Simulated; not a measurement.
**Equation of state of SnSb**

```
CELL_PARAMETERS angstrom
0.00000 3.06500 3.06500
3.06500 0.00000 3.06500
3.06500 3.06500 0.00000
ATOMIC_POSITIONS crystal
Sn 0.00000 0.00000 0.00000
Sb 0.50000 0.50000 0.50000
```

The cell is COD entry 9008724, as deposited and not checked against the literature; nothing was relaxed.

No spin–orbit coupling, which matters for the heavy atoms here.

Methods: DFT, PBE, all-electron LAPW, scalar-relativistic; DFT, PBE, PAW with the program's default frozen-core files, scalar-relativistic.

For LAPW: a Γ-centred 9×9×9 k mesh, Fermi–Dirac smearing of 0.03 eV, basis error target 1 meV/atom, no spin polarisation. PAW takes a cutoff of 420 eV at this cell. The runs share mesh, smearing and spin set-up. Plane-wave (PAW) pressures include the program's estimate of the Pulay term.

The cell above is scaled evenly, with fractional coordinates and shape held.

| V/V(cell) | V (Å³/atom) | P, LAPW (GPa) | P, PAW (GPa) |
| --- | --- | --- | --- |
| 0.9500 | 27.354 | 4.89 | 4.89 |
| 0.9750 | 28.073 | 3.16 | 3.16 |
| 1.0000 | 28.793 | 1.64 | 1.63 |
| 1.0250 | 29.513 | 0.28 | 0.27 |
| 1.0500 | 30.233 | -0.91 | -0.92 |

(1) What do Birch–Murnaghan fits to the pressures give?

## Answers

(1) LAPW: V0 = 29.68 Å³/atom, B0 = 51 GPa, B0′ = 4.0; PAW: V0 = 29.67 Å³/atom, B0 = 51 GPa, B0′ = 4.0.

Run times: 10 timed runs behind this (inputs of 2 atoms) took 3.7 to 20 s of wall time each (median 7.4 s), on one thread (processor not recorded). Launch command: `dft run input.yaml --threads 1 --pin off --max-ram 2048MiB --backend cpu --events-out ev --progress --plain --runs-dir out`. The program was a development build.
